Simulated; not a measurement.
How far is PAW off for FeCl$_{2}$?

```yaml
crystal:
  lattice:
    - [3.58500, 0.00000, 0.00000]
    - [-1.79250, 3.10470, 0.00000]
    - [0.00000, 0.00000, 5.73500]
  atoms:
    - { symbol: Fe, position: [0.00000, 0.00000, 0.00000] }
    - { symbol: Cl, position: [0.33333, 0.66667, 0.23900] }
    - { symbol: Cl, position: [0.66667, 0.33333, 0.76100] }
```

Atom numbers follow the list: Fe1, Cl2, Cl3.

Conventional cell: a = 3.585 Å, b = 3.585 Å, c = 5.735 Å, α = 90.00°, β = 90.00°, γ = 120.00°. Fe (atom 1) has 6 Cl at 2.48 Å as nearest neighbours. Around Cl (atom 2) lie 3 Fe at 2.48 Å.

The cell is COD entry 9015767, as deposited and not checked against the literature; nothing was relaxed.

Semilocal functionals without U often leave such compounds metallic or with too small a gap, and the real magnetic order may differ.

Other magnetic orders may lie lower; this is the state that the run reached.

Levels of theory: DFT, PBE, PAW with the program's default frozen-core files, scalar-relativistic; DFT, PBE, all-electron PAW with datasets made for the crystal, scalar-relativistic; DFT, PBE, all-electron LAPW, scalar-relativistic.

For PAW: a Γ-centred 11×11×6 k mesh, Fermi–Dirac smearing of 0.03 eV, cutoff 420 eV, spin-polarised from start moments Fe1 3 μB. The crystal-made all-electron datasets (AE datasets) take a cutoff of 260 eV at this cell. LAPW targets a basis error of 1 meV/atom. The runs share mesh, smearing and spin set-up. Plane-wave (PAW) pressures include the program's estimate of the Pulay term.

Stress and pressure are positive in compression.

Levels count from the Fermi level.

```
                              quantity     PAW  AE datasets    LAPW
                        pressure (GPa)   -0.16        -0.14   -0.14
                       stress xx (GPa)   -0.88        -0.85   -0.85
                       stress zz (GPa)    1.28         1.27    1.27
                force on Cl2, z (eV/Å)  -0.134       -0.135  -0.135
               moment of the cell (μB)   4.000        4.000   4.000
highest filled spin-up level at L (eV)  -1.262       -1.251  -1.251
  lowest empty spin-up level at L (eV)   4.017        4.032   4.032
highest filled spin-up level at K (eV)  -1.707       -1.698  -1.698
  lowest empty spin-up level at K (eV)   4.593        4.609   4.609
highest filled spin-up level at A (eV)  -1.066       -1.059  -1.059
  lowest empty spin-up level at A (eV)   4.227        4.244   4.245
```

PAW's pressure differs from the LAPW value by -0.02 GPa.

Cost: 3 timed runs behind this (inputs of 3 atoms) took 30 to 53 s of wall time each, on one thread (processor not recorded). The program was a development build.
